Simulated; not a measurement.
# Structure relaxation of ZnF2

Theory: DFT PBE, scalar-relativistic, plane waves, PAW. Cutoff 420 eV, Γ-centred k mesh, Gaussian smearing, no spin polarisation in the final step.

The start is a database structure of ZnF2, space group P4_2/mnm (No. 136).

```xyz
6
Lattice="4.7029 0.0000 0.0000 0.0000 4.7029 0.0000 0.0000 0.0000 3.1329" Properties=species:S:1:pos:R:3 pbc="T T T"
Zn    2.3515    2.3515    1.5664
Zn    0.0000    0.0000    0.0000
F     3.2773    3.2773    0.0000
F     3.7771    0.9258    1.5664
F     1.4256    1.4256    0.0000
F     0.9258    3.7771    1.5664
```

Steps on the 4×4×6 mesh (6 atoms). 5 of 6 steps are shown, and the free energy counts from the last. Trial steps that were taken back and renewals of the plane-wave basis can be among the rows.

```
step  ΔF (meV/atom) V (Å³/atom) P (GPa) largest force component (eV/Å)
   1           11.5        11.55     6.10                           0.017
   2            5.0        11.84     2.79                           0.007
   3            3.9        12.10     0.15                           0.017
   4            0.3        12.10     0.69                           0.018
   6            0.0        12.18     0.09                           0.003
```

A final relaxation ran on a 6×6×8 mesh. The relaxed crystal, P4_2/mnm (No. 136):

Space group P4_2/mnm (No. 136). a = 4.799 Å, b = 4.799 Å, c = 3.177 Å, α = 90.00°, β = 90.00°, γ = 90.00°
```tsv
atom	site	symmetry	x	y	z
Zn	2a	m.mm	0.5000	0.5000	0.5000
F	4f	m.2m	0.6958	0.6958	0.0000
```

* Volume per atom: 12.19 Å³
* Density: 4.69 g/cm³
* Energy over the elements: -2.293 eV/atom
* Gap on the 6×6×8 mesh: 3.52 eV

The zero of energy is the elements' standard structures at the same level (F₂ as a molecule); no fitted shifts are applied.

The final run used a 6×6×8 mesh on its 6-atom cell and 0.02 eV smearing.

Symmetry constrained the relaxation, so the result can be a saddle point.

Cost: 3 runs of about 1 core-minutes in all, on Intel Xeon Processor @ 2.70GHz (shared hosts).